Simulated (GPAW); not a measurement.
A run of GPAW 26.7.0 is set up as follows.

run.py

```python
from ase import Atoms
from ase.calculators.mixing import SumCalculator
from ase.filters import FrechetCellFilter
from ase.io import write
from ase.optimize import BFGS
from dftd3.ase import DFTD3
from gpaw import GPAW, PW, setup_paths

setup_paths.insert(0, '.')

atoms = Atoms(['W', 'C'],
              cell=[[2.9065, 0.0, 0.0],
                    [-1.45325, 2.5171028361, 0.0],
                    [0.0, 0.0, 2.8366]],
              scaled_positions=[[0.0, 0.0, 0.0],
                                [0.6666666667, 0.3333333333, 0.5]],
              pbc=True)

calc = GPAW(mode=PW(800),
            xc='PBEsol',
            kpts={'size': (9, 9, 8), 'gamma': True},
            occupations={'name': 'fermi-dirac', 'width': 0.05},
            nbands=19,
            convergence={'density': 1e-05, 'forces': 0.0001},
            maxiter=150,
            txt='gpaw.txt')
atoms.calc = SumCalculator([calc, DFTD3(damping='d3bj', params_tweaks=dict(method='pbesol', atm=True))])
opt = BFGS(FrechetCellFilter(atoms), trajectory='relax.traj', logfile='-')
done = opt.run(fmax=0.02, steps=60)
calc.write('gs.gpw')
write('result.traj', atoms)
print('Converged:', done)
print('Cell:', atoms.cell.cellpar().round(4))
print('Volume:', round(atoms.get_volume(), 4))
print(atoms.get_scaled_positions().round(5))
```

Potentials or basis: PAW data sets generated in the run's folder for this functional, pw.

Run with:

```sh
$ gpaw-setup -f PBEsol C W
$ OMP_NUM_THREADS=1 python run.py
```

Predict the relaxed volume.

10.14 Å³/atom.

What does it give for the relaxed cell?

a = 2.885 Å, b = 2.885 Å, c = 2.813 Å, α = 90.00°, β = 90.00°, γ = 120.00°.

Predict the space group after relaxing (to 0.05 Å).

P-6m2 (No. 187).

The path:
```
step  energy change (eV)  largest force (eV/Å)  pressure (GPa)  volume (Å³)
   1              0.0000                0.0000           -9.45        20.75
   2             -0.0113                0.0000           -4.24        20.48
   3             -0.0137                0.0000            0.10        20.27
   4             -0.0137                0.0000            0.00        20.27
```

Caveat: the real-space grid changes only in steps as the cell moves; pairwise dispersion overbinds metals, which lowers pressure and volume. The run has no spin-orbit coupling, so splittings on W are missing.

Timing: the GPAW run behind this (2 atoms in its input) took 67 s (wall time) on one thread of Arm Neoverse V1. The host was shared, so the time is rough.
